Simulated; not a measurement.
## Property card for NiO2

Theory: DFT PBE+D3(BJ), scalar-relativistic, plane waves, PAW.

Settings: cutoff 420 eV, Γ-centred mesh 12×12×6 on the computed 3-atom cell, Gaussian smearing of 0.02 eV; no spin polarisation.

The structure is relaxed at this level of theory with its symmetry kept. Whether it is the stable form of this composition wasn't checked.

```yaml
crystal:
  lattice:
    - [2.81387, 0.00000, 0.00000]
    - [-1.40694, 2.43689, 0.00000]
    - [0.00000, 0.00000, 4.43202]
  atoms:
    - { symbol: Ni, position: [0.00000, 0.00000, 0.50000] }
    - { symbol: O, position: [0.66667, 0.33333, 0.71246] }
    - { symbol: O, position: [0.33333, 0.66667, 0.28754] }
```

| Quantity | Value |
| --- | --- |
| Space group | P-3m1 (No. 164) |
| Volume per atom | 10.13 Å³ |
| Kohn–Sham band gap | 0.91 eV |
| Löwdin character of the top 1 eV of the valence band | O 2p 51 %, Ni 3d 48 % |
| Löwdin character of the lowest 1 eV of the conduction band | O 2p 54 %, Ni 3d 43 % |
| Bader charges (e) | Ni (1 in the cell) 1.43, O (2 in the cell) -0.72 |

A ferromagnetic start lost its moments in a first run, so spin was left out; other magnetic orders weren't tried.

A run of the PBE+D3(BJ) single point behind this (3 atoms in its input) needed 67 s of wall time on one thread of Intel Xeon at 2.5 GHz (Skylake/Cascade Lake), with a peak memory of 0.4 GiB. The host was shared with other jobs. The program was a development build.
